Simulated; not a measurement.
The system is InBi.

```xyz
4
Lattice="4.9589 0.0000 0.0000 0.0000 4.9589 0.0000 0.0000 0.0000 4.8396" Properties=species:S:1:pos:R:3 pbc="T T T"
Bi    2.4794    0.0000    2.9434
Bi    0.0000    2.4794    1.8962
In    2.4794    2.4794    0.0000
In    0.0000    0.0000    0.0000
```

```yaml
Program: an electronic-structure code
Task: relaxation of cell and atoms
Functional: revPBE
Dispersion: D3(BJ)
Potentials_or_basis: built-in PAW
Cutoff: "420 eV (not typed: the program's choice for these potentials)"
k_mesh: 6 × 6 × 6
Occupations: fermi-dirac, width 0.05 eV
Spin: no spin polarisation
```

At the start: volume 29.75 Å³/atom.

Q: Where does the relaxation end?

A: It ends after 7 steps and the volume is 28.71 Å³/atom (-3.5 %); space group P4/nmm (No. 129, to 0.05 Å).

Step by step:
| step | energy change (eV) | largest force (eV/Å) | volume (Å³) |
| --- | --- | --- | --- |
| 1 | 0.0000 | 0.1317 | 119.01 |
| 2 | -0.0210 | 0.0398 | 115.10 |
| 3 | -0.0225 | 0.0042 | 115.36 |
| 4 | -0.0238 | 0.0082 | 115.06 |
| 5 | -0.0240 | 0.0046 | 114.70 |
| 6 | -0.0240 | 0.0001 | 114.82 |
| 7 | -0.0229 | 0.0001 | 114.82 |

Final structure:
```
Bi In
1.0
     4.92737    0.00000    0.00000
     0.00000    4.92737    0.00000
     0.00000    0.00000    4.72920
Bi In
2 2
Direct
  0.50000 0.00000 0.59017
  0.00000 0.50000 0.40983
  0.50000 0.50000 0.00000
  0.00000 0.00000 0.00000
```

Caveat: the plane-wave basis is chosen anew once the cell has moved, so the energies of steps on either side of that aren't comparable; pairwise dispersion overbinds metals, which lowers pressure and volume; the PAW data sets come from PBE, with cores solved anew for the run's functional, which leaves a small shift of forces and pressure.

Run time: the revPBE+D3(BJ) cell relaxation behind this (4 atoms in its input) took 35 s of wall time on 2 threads of Arm Neoverse V1, with a peak memory of 0.49 GiB. Command: `dft run input.yaml --threads 2 --pin off --max-ram 5632MiB --backend cpu --events-out ev --progress --plain --runs-dir out`. The host was shared, so the time is rough. The program was a development build.
